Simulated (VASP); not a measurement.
# SnTe3 (Fm-3m) in VASP: reference runs, part 2 of 2

VASP 6.6.1. Earlier steps stand in the parts before.

## (3) Single point, PBEsol (atoms moved at random, drawn with an rms of 0.05 Å)

Contents of INCAR:

```
PREC = Accurate
ENCUT = 520
EDIFF = 1E-7
ISMEAR = -1
SIGMA = 0.05
LREAL = F
LASPH = T
NELM = 100
ALGO = Normal
ISIF = 2
LWAVE = F
LCHARG = F
GGA = PS
NBANDS = 24
```

Contents of KPOINTS:

```
Automatic mesh
0
Gamma
  6 6 6
```

Contents of POSCAR:

```
SnTe3
1.0
    0.0000000000      3.8612190000      3.8612190000
    3.8612190000      0.0000000000      3.8612190000
    3.8612190000      3.8612190000      0.0000000000
Te Sn
3 1
Direct
    0.5007980000      0.5096270000      0.4881580000
    0.7532820000      0.7468250000      0.7493670000
    0.2405010000      0.2563630000      0.2558820000
   -0.0002900000      0.0001040000     -0.0006580000
```

Potentials or basis: VASP PAW PBE potentials, release 64 (Te, Sn_d).

Launch:

```console
> cat potpaw_PBE.64/Te/POTCAR potpaw_PBE.64/Sn_d/POTCAR > POTCAR
> mpirun -np 1 vasp_std > vasp.out
```

OUTCAR:

```text
PREC = Accurate
   ENCUT = 520
   EDIFF = 1E-7
   ISMEAR = -1
   LREAL = F
   LASPH = T
   NELM = 100
   ISIF = 2
   GGA = PS

 ion  position               nearest neighbor table
   1  0.501  0.510  0.488-   2 3.29   3 3.30   3 3.33   3 3.33   2 3.33   2 3.35   2 3.40   3 3.42

   2  0.753  0.747  0.749-   1 3.29   4 3.33   1 3.33   4 3.34   4 3.34   1 3.35   4 3.36   1 3.40

   3  0.241  0.256  0.256-   1 3.30   4 3.32   4 3.32   1 3.33   1 3.33   4 3.36   4 3.39   1 3.42

   4  1.000  0.000  0.999-   3 3.32   3 3.32   2 3.33   2 3.34   2 3.34   2 3.36   3 3.36   3 3.39

  LATTYP: Found a face centered cubic cell.
 ALAT       =     7.7224380000

  Lattice vectors:

 A1 = (   0.0000000000,   3.8612190000,   3.8612190000)
 A2 = (   3.8612190000,   0.0000000000,   3.8612190000)
 A3 = (   3.8612190000,   3.8612190000,   0.0000000000)

Analysis of symmetry for initial positions (statically):
=====================================================================
 Subroutine PRICEL returns:
 Original cell was already a primitive cell.

 Routine SETGRP: Setting up the symmetry group for a
 face centered cubic supercell.

 Subroutine GETGRP returns: Found  1 space group operations
 (whereof  1 operations were pure point group operations)
 out of a pool of 48 trial point group operations.

The static configuration has the point symmetry C_1 .

Analysis of symmetry for dynamics (positions and initial velocities):
=====================================================================
 Subroutine PRICEL returns:
 Original cell was already a primitive cell.

 Routine SETGRP: Setting up the symmetry group for a
 face centered cubic supercell.

 Subroutine GETGRP returns: Found  1 space group operations
 (whereof  1 operations were pure point group operations)
 out of a pool of 48 trial point group operations.

The dynamic configuration has the point symmetry C_1 .

 Subroutine INISYM returns: Found  1 space group operations
 (whereof  1 operations are pure point group operations),
 and found     1 'primitive' translations

----------------------------------------------------------------------------------------

                                     Primitive cell

  volume of cell :     115.1339

  direct lattice vectors                    reciprocal lattice vectors
     0.000000000  3.861219000  3.861219000    -0.129492785  0.129492785  0.129492785
     3.861219000  0.000000000  3.861219000     0.129492785 -0.129492785  0.129492785
     3.861219000  3.861219000  0.000000000     0.129492785  0.129492785 -0.129492785

  length of vectors
     5.460588277  5.460588277  5.460588277     0.224288082  0.224288082  0.224288082

  position of ions in fractional coordinates (direct lattice)
     0.500798000  0.509627000  0.488158000
     0.753282000  0.746825000  0.749367000
     0.240501000  0.256363000  0.255882000
     0.999710000  0.000104000  0.999342000

  ion indices of the primitive-cell ions
   primitive index   ion index
                 1           1
                 2           2
                 3           3
                 4           4

----------------------------------------------------------------------------------------

 KPOINTS: Automatic mesh
[... 22 lines left out ...]

 Following reciprocal coordinates:
            Coordinates               Weight
  0.000000  0.000000  0.000000      1.000000
  0.166667  0.000000  0.000000      2.000000
  0.000000  0.166667  0.000000      2.000000
  0.000000  0.000000  0.166667      2.000000
  0.166667  0.166667  0.166667      2.000000
  0.333333  0.000000  0.000000      2.000000
[... 16 lines left out ...]
  0.166667 -0.166667 -0.166667      2.000000
  0.333333  0.333333  0.166667      2.000000
 [... further k-points ...]
   k-points           NKPTS =    112   k-points in BZ     NKDIM =    112   number of bands    NBANDS=     24
   number of dos      NEDOS =    301   number of ions     NIONS =      4
   total plane-waves  NPLWV =  74088
   dimension x,y,z NGX =    42 NGY =   42 NGZ =   42
   dimension x,y,z NGXF=    84 NGYF=   84 NGZF=   84
   ions per type =               3   1
   NGX,Y,Z   is equivalent  to a cutoff of  12.79, 12.79, 12.79 a.u.
   NGXF,Y,Z  is equivalent  to a cutoff of  25.57, 25.57, 25.57 a.u.
 SYSTEM =  unknown system
   PREC   = accura    normal or accurate (medium, high low for compatibility)
   ISTART =      0    job   : 0-new  1-cont  2-samecut
   ICHARG =      2    charge: 1-file 2-atom 10-const
   ISPIN  =      1    spin polarized calculation?
   LNONCOLLINEAR =      F non collinear calculations
   LSORBIT =      F    spin-orbit coupling
   LASPH  =      T    aspherical Exc in radial PAW
   ENCUT  =  520.0 eV  38.22 Ry    6.18 a.u.  10.15 10.15 10.15*2*pi/ulx,y,z
   NELM   =    100;   NELMIN=  2; NELMDL= -5     # of ELM steps
   EDIFF  = 0.1E-06   stopping-criterion for ELM
   LREAL  =      F    real-space projection
   EDIFFG = 0.1E-05   stopping-criterion for IOM
   NSW    =      0    number of steps for IOM
   IBRION =     -1    ionic relax: 0-MD 1-quasi-New 2-CG
   NFREE  =      0    steps in history (QN), initial steepest desc. (CG)
   ISIF   =      2    stress and relaxation
   ISYM   =      2    0-nonsym 1-usesym 2-fastsym
   POTIM  = 0.5000    time-step for ionic-motion
   TEBEG  =    0.0;   TEEND  =   0.0 temperature during run
   PSTRESS=    0.0 pullay stress
   NELECT =      32.0000    total number of electrons
   NUPDOWN=      -1.0000    fix difference up-down
   EMIN   =  10.00;   EMAX   =-10.00  energy-range for DOS
   EFERMI =   0.00;   METHOD = LEGACY
   ISMEAR =    -1;   SIGMA  =   0.05  broadening in eV -4-tet -1-fermi 0-gaus
   EFERMI_NEDOS =   21; number of points for ismear=-14 and -15
   IALGO  =     38    algorithm
   IMIX   =      4    mixing-type and parameters
     AMIX     =   0.40;   BMIX     =  1.00
     AMIX_MAG =   1.60;   BMIX_MAG =  1.00
  volume/ion in A,a.u.               =      28.78       194.24
  Fermi-wavevector in a.u.,A,eV,Ry     =   1.068375  2.018936 15.530032  1.141425
  Thomas-Fermi vector in A             =   2.204021
   LORBIT       =      0    0 simple, 1 ext, 2 COOP (PROOUT), +10 PAW based schemes
   GGA     = PS    functional components
   LHFCALC =     F    Hartree Fock is set to
   AEXX    =    0.0000 exact exchange contribution
   IVDW    =     0    specifies the selected vdW correction
   LEPSILON=     F    determine dielectric tensor
   LRPA    =     F    only Hartree local field effects (RPA)
 non-spin polarized calculation
  energy-cutoff  :      520.00
  volume of cell :      115.13
 maximum number of plane-waves:      3138
 NGX is ok and might be reduce to    42
   NGX = 21   NGY = 21   NGZ = 21

 number of electron      31.9999998 magnetization

 Free energy of the ion-electron system (eV)
  ---------------------------------------------------
  ext. energy  EPLUGINS =         0.00000000
  ---------------------------------------------------
  free energy    TOTEN  =       -14.37343677 eV

  energy without entropy =      -14.33928724  energy(sigma->0) =      -14.35636200

 E-fermi :   7.5597     XC(G=0): -10.1554

 val. band max:        7.5554972646   @ k =   0.3333   0.5000   0.0000
 cond. band min:       7.5603581513   @ k =   0.3333   0.0000   0.5000
 fundamental gap:      0.0048608867
 Fermi energy:         7.5596944247

 k-point     1 :       0.0000    0.0000    0.0000
  band No.  band energies     occupation
      1     -13.9217      2.00000
      2     -13.9209      2.00000
      3     -13.9196      2.00000
      4     -13.9167      2.00000
      5     -13.9164      2.00000
      6      -5.9135      2.00000
[... 637 lines left out ...]
     23      13.8928      0.00000
     24      15.7365      0.00000

 [... further k-points ...]

------------------------ aborting loop because EDIFF is reached ----------------------------------------

  FORCE on cell =-STRESS in cart. coord.  units (eV):
  Direction    XX          YY          ZZ          XY          YZ          ZX
  --------------------------------------------------------------------------------------
  -------------------------------------------------------------------------------------
  Total       -1.9841459     -2.0201983     -2.0278676      0.0192855     -0.2183112      0.0898457
  in kB      -27.6109204    -28.1126179    -28.2193418      0.2683727     -3.0379683      1.2502727
  external PRESSURE =     -27.9809600 kB  Pullay stress =       0.0000000 kB

 VOLUME and BASIS-vectors are now :
 -----------------------------------------------------------------------------
  energy-cutoff  :      520.00
  volume of cell :      115.13
      direct lattice vectors                 reciprocal lattice vectors
     0.000000000  3.861219000  3.861219000    -0.129492785  0.129492785  0.129492785
     3.861219000  0.000000000  3.861219000     0.129492785 -0.129492785  0.129492785
     3.861219000  3.861219000  0.000000000     0.129492785  0.129492785 -0.129492785

 POSITION                                       TOTAL-FORCE (eV/Angst)
 -----------------------------------------------------------------------------------
      3.85267      3.81858      3.90147        -0.041471     -0.026769      0.035729
      5.77712      5.80206      5.79224         0.062509      0.029391     -0.055321
      1.97789      1.91664      1.91850        -0.001709      0.050193     -0.038632
      3.85908      7.71878      3.86050        -0.019329     -0.052815      0.058224
 -----------------------------------------------------------------------------------
    total drift:                               -0.000019     -0.000014     -0.000013

  FREE ENERGIE OF THE ION-ELECTRON SYSTEM (eV)
  ---------------------------------------------------
  free  energy   TOTEN  =       -14.3734367659 eV

  energy  without entropy=      -14.3392872426  energy(sigma->0) =      -14.35636200
```

OSZICAR:

```text
N       E                     dE             d eps       ncg     rms          rms(c)
DAV:   1     0.226886341102E+03    0.22689E+03   -0.13224E+04  5416   0.135E+03
DAV:   2     0.108232223321E+02   -0.21606E+03   -0.20389E+03  5632   0.350E+02
DAV:   3    -0.134738020298E+02   -0.24297E+02   -0.23177E+02  6720   0.102E+02
DAV:   4    -0.144102579665E+02   -0.93646E+00   -0.93334E+00  6360   0.212E+01
DAV:   5    -0.144460927566E+02   -0.35835E-01   -0.35833E-01  8152   0.448E+00    0.103E+01
DAV:   6    -0.143764497569E+02    0.69643E-01   -0.13811E-01  7168   0.249E+00    0.651E+00
DAV:   7    -0.143735781270E+02    0.28716E-02   -0.47429E-02  6944   0.136E+00    0.196E+00
DAV:   8    -0.143735869770E+02   -0.88500E-05   -0.33334E-03  6536   0.320E-01    0.452E-01
DAV:   9    -0.143734607442E+02    0.12623E-03   -0.64061E-04  7488   0.232E-01    0.216E-01
DAV:  10    -0.143734444895E+02    0.16255E-04   -0.88069E-05  6576   0.709E-02    0.486E-02
DAV:  11    -0.143734377619E+02    0.67276E-05   -0.19964E-05  7048   0.482E-02    0.247E-02
DAV:  12    -0.143734367551E+02    0.10067E-05   -0.13954E-06  6736   0.890E-03    0.887E-03
DAV:  13    -0.143734367659E+02   -0.10733E-07   -0.10663E-07  5392   0.188E-03
   1 F= -.14373437E+02 E0= -.14356362E+02  d E =-.341495E-01
```

It took 5.4 min on 1 thread of Intel Xeon Platinum 8488C (Sapphire Rapids), shared host; peak memory 0.45 GiB.

Results:

```
Free energy            : -14.3734 eV
Pressure               : -2.8 GPa
Largest force          : 0.088 eV/Å
Band gap on the k mesh : none (metal or under the smearing width)
```

Forces on the atoms (eV/Å):
```
Te  -0.041 -0.027  0.036
Te   0.063  0.029 -0.055
Te  -0.002  0.050 -0.039
Sn  -0.019 -0.053  0.058
```

Levels at points of the mesh, in eV from the Fermi level:
| k point | band 14 | band 15 | band 16 | band 17 | band 18 | band 19 |
| --- | --- | --- | --- | --- | --- | --- |
| (0.00, 0.00, 0.00) | -3.15 | -3.08 | -1.95 | -1.84 | -1.70 | 3.04 |
| (0.50, 0.00, 0.00) | -2.07 | -1.91 | 0.32 | 0.36 | 1.27 | 1.80 |
| (0.00, 0.50, 0.00) | -1.98 | -1.93 | 0.41 | 0.48 | 1.27 | 1.74 |
| (0.00, 0.00, 0.50) | -2.02 | -1.91 | 0.39 | 0.47 | 1.30 | 1.73 |
| (0.50, 0.50, 0.50) | -2.03 | -1.92 | 0.35 | 0.42 | 1.27 | 1.75 |
| (0.50, 0.50, 0.00) | -0.57 | -0.56 | 0.02 | 0.19 | 0.25 | 2.11 |
| (0.00, 0.50, 0.50) | -0.58 | -0.55 | 0.06 | 0.16 | 0.24 | 2.11 |
| (0.50, 0.00, 0.50) | -0.57 | -0.56 | 0.02 | 0.19 | 0.24 | 2.11 |

Caveat: the PAW data sets were made with another functional, which shifts forces and pressure a little.
